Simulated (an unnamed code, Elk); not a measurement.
## TlI: density and ELF between two neighbours

```
Tl I
1.0
     4.19800    0.00000    0.00000
     0.00000    4.19800    0.00000
     0.00000    0.00000    4.19800
Tl I
1 1
Cartesian
  0.0000 0.0000 0.0000
  2.0990 2.0990 2.0990
```

Atoms are numbered in the order listed.

The cell is COD entry 9008795, as deposited and not checked against the literature; nothing was relaxed.

Spin–orbit coupling is left out, though it moves levels of the heavy atoms by tenths of an eV or more.

Theory: DFT, PBE, all-electron APW+lo, Dirac cores, scalar-relativistic bands (Elk 11.2.3 with local patches).

The runs use a Γ-centred 6×6×6 k mesh, Fermi–Dirac smearing of 0.0272 eV, R·Kmax = 8 on the mean sphere radius, lmax = 10, no spin polarisation; the unnamed code's LAPW agrees with Elk's plain run of this crystal within 0.15 eV in the gap (where the two part, Elk's levels and gaps are left out).

The line runs from the nucleus of Tl1 to its nearest neighbour, I2 or a periodic image of it, 3.636 Å away.

Sphere radii: Tl 2.80, I 2.60 bohr.

The ELF can kink where the line crosses a sphere's surface.

Rows next to the minimum are withheld:

```json
{"x (Å)": "0.123", "density (e/Å³)": "821", "ELF": "0.30"}
{"x (Å)": "0.246", "density (e/Å³)": "182", "ELF": "0.66"}
{"x (Å)": "0.370", "density (e/Å³)": "32.6", "ELF": "0.32"}
{"x (Å)": "0.493", "density (e/Å³)": "14.1", "ELF": "0.60"}
{"x (Å)": "0.616", "density (e/Å³)": "6.7", "ELF": "0.65"}
{"x (Å)": "0.739", "density (e/Å³)": "3.12", "ELF": "0.55"}
{"x (Å)": "0.863", "density (e/Å³)": "1.53", "ELF": "0.44"}
{"x (Å)": "0.986", "density (e/Å³)": "0.802", "ELF": "0.38"}
{"x (Å)": "1.109", "density (e/Å³)": "0.452", "ELF": "0.34"}
{"x (Å)": "1.232", "density (e/Å³)": "0.272", "ELF": "0.31"}
{"x (Å)": "2.218", "density (e/Å³)": "0.214", "ELF": "0.71"}
{"x (Å)": "2.342", "density (e/Å³)": "0.303", "ELF": "0.75"}
{"x (Å)": "2.465", "density (e/Å³)": "0.43", "ELF": "0.73"}
{"x (Å)": "2.588", "density (e/Å³)": "0.611", "ELF": "0.63"}
{"x (Å)": "2.711", "density (e/Å³)": "0.884", "ELF": "0.43"}
{"x (Å)": "2.835", "density (e/Å³)": "1.41", "ELF": "0.27"}
{"x (Å)": "2.958", "density (e/Å³)": "2.83", "ELF": "0.30"}
{"x (Å)": "3.081", "density (e/Å³)": "7.5", "ELF": "0.56"}
{"x (Å)": "3.204", "density (e/Å³)": "20.9", "ELF": "0.76"}
{"x (Å)": "3.327", "density (e/Å³)": "41", "ELF": "0.45"}
{"x (Å)": "3.451", "density (e/Å³)": "215", "ELF": "0.63"}
```

What are the place and value of the density minimum between the two nuclei?

0.089 e/Å³, about 1.73 Å from Tl1, where the ELF is 0.10.

Wall times with 2 atoms in the input: unnamed code, 26 s on one thread of Arm Neoverse V1. The hosts were shared, and the unnamed code was a development build.
